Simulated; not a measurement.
Wanted: the native input for a run.

```
Task                : band structure
Functional          : r2SCAN
Potentials or basis : all-electron LAPW, scalar-relativistic
Cutoff              : 245 eV (chosen from the basis error)
Basis error allowed : 0.002 eV/atom
k mesh              : 11 × 11 × 3
Occupations         : fermi-dirac, width 0.05 eV
Spin                : no spin polarisation
```

Crystal: Pd.

```
CELL_PARAMETERS angstrom
2.76256 0.00000 0.00000
-1.38128 2.39245 0.00000
0.00000 0.00000 9.11839
ATOMIC_POSITIONS crystal
Pd 0.66667 0.33333 0.75000
Pd 0.00000 0.00000 0.50000
Pd 0.33333 0.66667 0.25000
Pd 0.00000 0.00000 0.00000
```

This isn't the form of Pd at room conditions, which is fcc.

These files were run (other wordings do the same):

input.yaml

```yaml
crystal:
  lattice:
    - [2.7625616691, 0.0, 0.0]
    - [-1.3812808346, 2.392448585, 0.0]
    - [0.0, 0.0, 9.11839409]
  atoms:
    - { symbol: Pd, position: [0.6666666667, 0.3333333333, 0.75] }
    - { symbol: Pd, position: [0.0, 0.0, 0.5] }
    - { symbol: Pd, position: [0.3333333333, 0.6666666667, 0.25] }
    - { symbol: Pd, position: [0.0, 0.0, 0.0] }
kpoints:
  mp_grid: { grid: [11, 11, 3] }
  band_path:
    path:
      - [0.0, 0.0, 0.0]
      - [0.5, 0.0, 0.0]
      - [0.3333333333, 0.3333333333, 0.0]
      - [0.0, 0.0, 0.0]
      - [0.0, 0.0, 0.5]
      - [0.5, 0.0, 0.5]
      - [0.3333333333, 0.3333333333, 0.5]
      - [0.0, 0.0, 0.5]
    npoints: 12
scf:
  occupations: { method: fermi_dirac, width: 0.05 }
hamiltonian:
  xc: r2scan
  pseudopotentials: { kind: all_electron, lapw: { basis_error: 0.002 } }
output:
  forces: true
  stress: true
  eigenvalues: true
```

Potentials or basis: all-electron LAPW, scalar-relativistic.

The run is started by

```bash
$ dft run input.yaml --threads 2 --pin off --max-ram 8192MiB --backend cpu --events-out ev --progress --plain --runs-dir out
```

Results of the run:

```
Pressure                : -1.1 GPa
Band gap along the path : none (metal or under the smearing width)
```

Run time: 40 s on 2 threads of AMD EPYC 7R43 64-Core Processor (Zen 3), on a shared host, peak memory 0.71 GiB.
